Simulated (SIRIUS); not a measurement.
# YbS: equation of state with PBEsol

YbS:

```
Yb S
1.0
     0.00000    2.83850    2.83850
     2.83850    0.00000    2.83850
     2.83850    2.83850    0.00000
Yb S
1 1
Direct
  0.50000 0.50000 0.50000
  0.00000 0.00000 0.00000
```

```
Program             : SIRIUS 7.12.0
Task                : equation of state
Functional          : PBEsol
Potentials or basis : all-electron FP-LAPW
Cutoff              : 168 eV
Basis               : apw+lo standard
k mesh              : 8 × 8 × 8
Occupations         : fermi-dirac, width 0.05 eV
Spin                : collinear spin, ferromagnetic start
Starting moments    : [1.0, 0.0] μB
```

* Equilibrium volume: 20.55 Å³/atom (rough: see the caveat)
* Bulk modulus: 80 GPa (rough)

Energy against volume, from the lowest point:
| volume (Å³/atom) | energy (meV/atom) |
| --- | --- |
| 21.498 | 0.00 |
| 21.955 | 10.90 |
| 22.413 | 24.85 |
| 22.870 | 41.78 |
| 23.327 | 60.91 |
| 23.785 | 82.03 |
| 24.242 | 104.94 |

All runs of the series together: 15 min on 1 thread of AMD EPYC 9R45 96-Core Processor (Zen 5), on a shared host.

Caveat: the minimum lies near or beyond the end of the volumes run; without U or exact exchange the f levels are misplaced, which can shift volumes. The state reached can hang on the start; a lower one may exist.
